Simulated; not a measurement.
AuCu3-type YPb3

**What was measured.** A cell as deposited of cubic YPb3 (space group Pm-3m), temperature not stated, from the Crystallography Open Database (1964), has a = 4.814 Å and 27.89 Å³/atom.

Level of theory: DFT, PBE, scalar-relativistic, no spin polarisation; plane waves to 420 eV with PAW datasets, Γ-centred 8×8×8 mesh, 0.05 eV Gaussian smearing; PAW files: the program's generated set soft_2.

```
CELL_PARAMETERS angstrom
4.89863 0.00000 0.00000
0.00000 4.89863 0.00000
0.00000 0.00000 4.89863
ATOMIC_POSITIONS crystal
Y 0.00000 0.00000 0.00000
Pb 0.00000 0.50000 0.50000
Pb 0.50000 0.50000 0.00000
Pb 0.50000 0.00000 0.50000
```

The start was a prototype's sites filled with these elements; the Crystallography Open Database holds the compound in this structure.

The geometry was relaxed with PBE and stays fixed; the gap of the first row includes a band path, the others are on their meshes. A negative pressure means that the level wants a smaller cell.

```csv
level,k-mesh,gap (eV),P (GPa),rough cost (core-min)
PBE,8×8×8,metal,0.0,–
```

**Question.** One more run on this cell gave a gap of zero (metallic), a pressure of -4.5 GPa. Which level was it?
A. r²SCAN (8×8×8, 500 eV)
B. PBEsol (8×8×8)
C. LDA (8×8×8)
D. PBE with spin–orbit coupling (8×8×8)

**Answer.** C.

**Question.** One more run on this cell gave a gap of zero (metallic), a pressure of -2.8 GPa. Which level was it?
A. PBE with spin–orbit coupling (8×8×8)
B. LDA (8×8×8)
C. r²SCAN (8×8×8, 500 eV)
D. PBEsol (8×8×8)

**Answer.** D.

The levels offered and not asked for:
| level | k-mesh | gap (eV) | P (GPa) | rough cost (core-min) |
| --- | --- | --- | --- | --- |
| PBE with spin–orbit coupling | 8×8×8 | metal | -0.1 | 1.4 |
| r²SCAN | 8×8×8, 500 eV | metal | -1.2 | 0.4 |

**Why the levels differ.**

To first order a pressure P at this geometry moves the equilibrium volume by ΔV/V ≈ P/B0, with B0 = 49 GPa from PBE's equation of state: r²SCAN −1.23/49.4 = −2.5 %, about 28.7 Å³/atom; PBEsol −2.82/49.4 = −5.7 %, about 27.7 Å³/atom; LDA −4.53/49.4 = −9.2 %, about 26.7 Å³/atom (from 29.39). These are estimates, not relaxations, and those over 6 % overshoot where the cell shrinks, since it stiffens.

The database's cell has 27.89 Å³/atom; among these estimates PBEsol comes closest.

The pressures rise from LDA over PBEsol to PBE. The gradient terms favour an uneven density and so weaken the binding; PBEsol's are smaller than PBE's, and LDA has none.

**Against experiment.** PBE gives 4.899 Å and 29.39 Å³/atom, +5.4 % in volume (+1.8 % in length) from the database's cell. PBE usually overestimates volumes by a few per cent. The static lattice also lacks zero-point motion and thermal expansion, roughly 0.9 to 2.1 % in volume at 300 K (room temperature assumed) by Grüneisen's rule, γ·3k_BT/(B0·V0) with γ of 1 to 2.5, so its own overestimate is larger than the figure. Spin–orbit coupling, left out, also moves the volume of such heavy elements' compounds.

Pressures are a third of the stress tensor's trace; costs are rough, on shared cores (Arm Neoverse V2).
